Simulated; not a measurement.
PbO (Litharge):

```
Pb O
1.0
     3.99000    0.00000    0.00000
     0.00000    3.99000    0.00000
     0.00000    0.00000    5.01000
Pb O
2 2
Direct
  0.50000 0.00000 0.76000
  0.00000 0.50000 0.24000
  0.50000 0.50000 0.00000
  0.00000 0.00000 0.00000
```

| Item | Value |
| --- | --- |
| Program | unnamed code |
| Task | relaxation of cell and atoms |
| Functional | revPBE |
| Dispersion | D3(BJ) |
| Potentials or basis | built-in PAW |
| Cutoff | 420 eV (not typed: the program's choice for these potentials) |
| k mesh | 7 × 7 × 6 |
| Occupations | fermi-dirac, width 0.05 eV |
| Spin | no spin polarisation |

At the start: volume 19.94 Å³/atom.

Where does the relaxation end?

It ends after 8 steps; space group P4/nmm (No. 129, to 0.05 Å).

The path:
```tsv
step	energy change (eV)	largest force (eV/Å)	volume (Å³)
1	0.0000	0.1392	79.76
2	-0.0077	0.0043	81.24
3	-0.0108	0.0592	80.25
4	-0.0119	0.0317	79.79
5	-0.0118	0.0004	79.94
6	-0.0128	0.0011	79.94
7	-0.0132	0.0002	79.78
8	-0.0130	0.0001	79.78
```

Final structure:
```
Pb O
1.0
     4.04843    0.00000    0.00000
     0.00000    4.04843    0.00000
     0.00000    0.00000    4.86737
Pb O
2 2
Direct
  0.50000 0.00000 0.75618
  0.00000 0.50000 0.24382
  0.50000 0.50000 0.00000
  0.00000 0.00000 0.00000
```

Caveat: the plane-wave basis is chosen anew once the cell has moved, so the energies of steps on either side of that aren't comparable; the PAW data sets come from PBE, with cores solved anew for the run's functional, which leaves a small shift of forces and pressure.

Run time: the revPBE+D3(BJ) cell relaxation behind this (4 atoms in its input) needed 41 s (wall time) on 2 threads of Intel Xeon at 2.5 GHz (Skylake/Cascade Lake), with a peak memory of 0.42 GiB. Launch command: `dft run input.yaml --threads 2 --pin off --max-ram 5632MiB --backend cpu --events-out ev --progress --plain --runs-dir out`. The host was shared, so the time is rough. The program was a development build.
